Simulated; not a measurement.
**Structures of YSi₂Ir₂: which is lowest?**

Plane-wave DFT with scalar-relativistic PAW potentials, cutoff 420 eV, Γ-centred meshes chosen by cell and gap, Gaussian smearing with energies taken to zero width. Every cell was relaxed (cell and atoms) in a run of its own, within the symmetry of its start. Functional: PBEsol.

Relaxed structures (starts from databases or built by putting these elements on another compound's sites):
A. P4/nmm, 10 atoms in the computed cell, a = 4.091 Å, c = 9.771 Å; sites (symmetry × multiplicity) Y 4mm × 2, Si -4m2 × 2 + 4mm × 2, Ir -4m2 × 2 + 4mm × 2; start: database
B. I4/mmm, 5 atoms in the computed cell, a = 4.037 Å, c = 9.909 Å; sites (symmetry × multiplicity) Y 4/mmm × 2, Si 4mm × 4, Ir -4m2 × 4; start: database

Problem. Rank them by energy. Could pressure change the order?

Solution.
| structure | group | E − E(lowest) (meV/atom) | V (Å³/atom) | gap on mesh (eV) |
| --- | --- | --- | --- | --- |
| B | I4/mmm | 0.0 | 16.15 | 0.00 |
| A | P4/nmm | 31 | 16.35 | 0.00 |

B is lowest, 31 meV/atom under A. The lowest is also the densest of these, so pressure wouldn't bring one of the others in at first order. Other structures may lie lower than all of these, and vibrations aren't counted.

Spin-orbit coupling is left out, which matters for the bands of heavy elements.

Time and hardware: of two timed runs behind this (PBEsol cell relaxation; inputs of 5 to 10 atoms), the shorter took 48 s of wall time and the longer 2.8 min, on 2 threads of Arm Neoverse V1 or Arm Neoverse V2. Launch command: `dft run input.yaml --threads 2 --pin off --max-ram 5120MiB --backend cpu --events-out ev --progress --plain --runs-dir out`. The hosts were shared, and the program was a development build.
